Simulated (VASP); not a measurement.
Here is a VASP 6.6.1 calculation.

The input POSCAR:

```
GaAs
1.0
    3.9908800000      0.0000000000      0.0000000000
   -1.9954400000      3.4562000000      0.0000000000
    0.0000000000      0.0000000000      6.5797500000
Ga As
2 2
Direct
    0.3333300000      0.6666700000      0.0000100000
    0.6666700000      0.3333300000      0.5000100000
    0.3333300000      0.6666700000      0.3739900000
    0.6666700000      0.3333300000      0.8739900000
```

INCAR.step1

```
PREC     = Accurate       # precision mode
ENCUT    = 520            # plane-wave cutoff, eV
EDIFF    = 1E-5           # SCF threshold, eV
ISMEAR   = 0              # smearing method
SIGMA    = 0.02           # smearing width, eV
LREAL    = False          # projectors in reciprocal space
LASPH    = True           # aspherical terms in the spheres
NELM     = 80             # most SCF steps
ALGO     = Normal         # electronic algorithm
ISIF     = 2              # what is computed and relaxed
LWAVE    = True           # write WAVECAR
LCHARG   = False          # write CHGCAR
NBANDS   = 26             # bands
GGA      = PE             # functional
```

INCAR.step2

```
PREC     = Accurate       # precision mode
ENCUT    = 520            # plane-wave cutoff, eV
EDIFF    = 1E-7           # SCF threshold, eV
ISMEAR   = 0              # smearing method
SIGMA    = 0.02           # smearing width, eV
LREAL    = False          # projectors in reciprocal space
LASPH    = True           # aspherical terms in the spheres
NELM     = 80             # most SCF steps
ALGO     = Normal         # electronic algorithm
ISIF     = 2              # what is computed and relaxed
LWAVE    = False          # write WAVECAR
LCHARG   = False          # write CHGCAR
GGA      = PE             # functional
LHFCALC  = True           # exact exchange
AEXX     = 0.25           # exact-exchange fraction
PRECFOCK = Fast         
NBANDS   = 26             # bands
ISTART   = 1
```

KPOINTS

```
Automatic mesh
0
Gamma
  6 6 4
```

Potentials or basis: VASP PAW PBE potentials, release 64 (Ga_d, As).

The run is started by

```sh
$ cat potpaw_PBE.64/Ga_d/POTCAR potpaw_PBE.64/As/POTCAR > POTCAR
$ cp INCAR.step1 INCAR
$ mpirun -np 1 vasp_std > vasp.out
$ cp INCAR.step2 INCAR
$ mpirun -np 1 vasp_std > vasp.out
```

Problem. Predict the band gap on the k mesh.

Solution. 1.98 eV, direct.

Problem. Estimate the pressure.

Solution. 0.4 GPa.

Stress tensor (GPa, compression positive):
```
0.51 0.00 0.00
0.00 0.51 0.00
0.00 0.00 0.27
```

Caveat: the PAW data sets were made with another functional, which shifts forces and pressure a little. A k mesh can miss the band edges.

The PBE0 single point behind this (4 atoms in its input) took 1.7 h on one MPI rank of Intel Xeon 6975P-C (Granite Rapids). The host was shared with other jobs.
